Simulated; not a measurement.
**WO3 — quadrupolar parameters**

The cell is a computed structure from the Materials Project (it need not be an observed phase), atoms as given.

Space group P-42_1m (No. 113); a = 7.5891, c = 3.8859 Å.

```
site  Wyckoff  site symmetry       x       y       z
   W       4e            ..m  0.7326  0.2326  0.0551
  O5       4e            ..m  0.7453  0.2453  0.5110
  O9       8f              1  0.2508  0.0051  0.0048
```

One atom of each set is listed.

The numbers come from a DFT calculation (PBE, plane waves and PAW, with spin–orbit coupling, 420 eV cutoff, Γ-centred 3×3×5 k-points, Fermi–Dirac smearing 0.02 eV).

C_Q = eQV_zz/h, which is 24.18 MHz for Q = 1 b and V_zz = 10²¹ V/m²; η = (V_xx − V_yy)/V_zz.

17O: I = 5/2, Q = -25.58 mb. Nuclear quadrupole moments: year-2017 set (Pyykkö).

```tsv
site	atoms	first shell	V_zz (10²¹ V/m²)	η	C_Q (MHz)
W	4	6 O at 1.78–2.12 Å	11.90	0.36	–
O5	4	2 W at 1.78–2.12 Å, angle 172°	2.86	0.22	-1.77
O9	8	2 W at 1.82–2.01 Å, angle 180°	4.45	0.15	-2.75
```

At O5 V_zz points along the line of its two bonds (within 9°).

W has no stable isotope with a ground-state quadrupole moment in the table, so no C_Q is given.

The run took 2.9 min of wall time (2.9 min of CPU time) and 1.3 GiB at its peak, on 1 thread of Arm Neoverse V2 (aarch64; 8 cores open to the job, memory cap 2.5 GiB, no GPU), a shared host with a load of 0.6 a core.
